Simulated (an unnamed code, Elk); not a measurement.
**Convergence of ScCu**

```
Sc Cu
1.0
     3.25600    0.00000    0.00000
     0.00000    3.25600    0.00000
     0.00000    0.00000    3.25600
Sc Cu
1 1
Cartesian
  1.6280 1.6280 1.6280
  0.0000 0.0000 0.0000
```

Atom numbers follow the list: Sc1, Cu2.

The conventional cell has a = 3.256 Å, b = 3.256 Å, c = 3.256 Å, α = 90.00°, β = 90.00°, γ = 90.00°. Around Sc (atom 1) lie 8 Cu at 2.82 Å. Cu (atom 2) has 8 Sc at 2.82 Å as nearest neighbours.

The cell is COD entry 1523972, as deposited and not checked against the literature; nothing was relaxed.

Sphere radii of the base run: Sc 2.40, Cu 2.40 bohr.

Computed with DFT, PBE, all-electron APW+lo, Dirac cores, scalar-relativistic bands (Elk 11.2.3 with local patches).

Numerical set-up: a Γ-centred 9×9×9 k mesh, Fermi–Dirac smearing of 0.0816 eV, R·Kmax = 8 on the mean sphere radius, lmax = 10, no spin polarisation; the unnamed code's LAPW agrees with Elk's plain run of this crystal in finding no gap (where the two part, Elk's levels and gaps are left out). One setting is then changed at a time.

```json
{"smearing": "Fermi–Dirac 0.0816 eV (base)", "free energy less the base's (meV/atom)": "0.0", "Sc1 1s below the Fermi level (eV)": "4391.12", "charge in the sphere of Sc1 (e)": "19.109", "loops": "20", "basis size at Γ": "187"}
{"smearing": "Gaussian 0.0816 eV", "free energy less the base's (meV/atom)": "?", "Sc1 1s below the Fermi level (eV)": "4391.09", "charge in the sphere of Sc1 (e)": "19.108", "loops": "20", "basis size at Γ": "187"}
{"smearing": "Fermi–Dirac 0.136 eV", "free energy less the base's (meV/atom)": "-14.9", "Sc1 1s below the Fermi level (eV)": "4391.12", "charge in the sphere of Sc1 (e)": "19.111", "loops": "20", "basis size at Γ": "187"}
{"smearing": "Fermi–Dirac 0.272 eV", "free energy less the base's (meV/atom)": "-91.1", "Sc1 1s below the Fermi level (eV)": "4391.00", "charge in the sphere of Sc1 (e)": "19.123", "loops": "20", "basis size at Γ": "187"}
{"smearing": "Fermi–Dirac 0.00544 eV", "free energy less the base's (meV/atom)": "?", "Sc1 1s below the Fermi level (eV)": "4391.09", "charge in the sphere of Sc1 (e)": "19.106", "loops": "20", "basis size at Γ": "187"}
```

Question: What belongs in the row "Gaussian 0.0816 eV", column "free energy less the base's (meV/atom)"?

Answer: 7.9.

Question: Fill in "free energy less the base's (meV/atom)" for the row "Fermi–Dirac 0.00544 eV".

Answer: 10.8.

Wall time with 2 atoms in the input: unnamed code, 19 s, on one thread of Arm Neoverse processors (where recorded). Some hosts were shared, so the times are rough. The unnamed code was a development build.
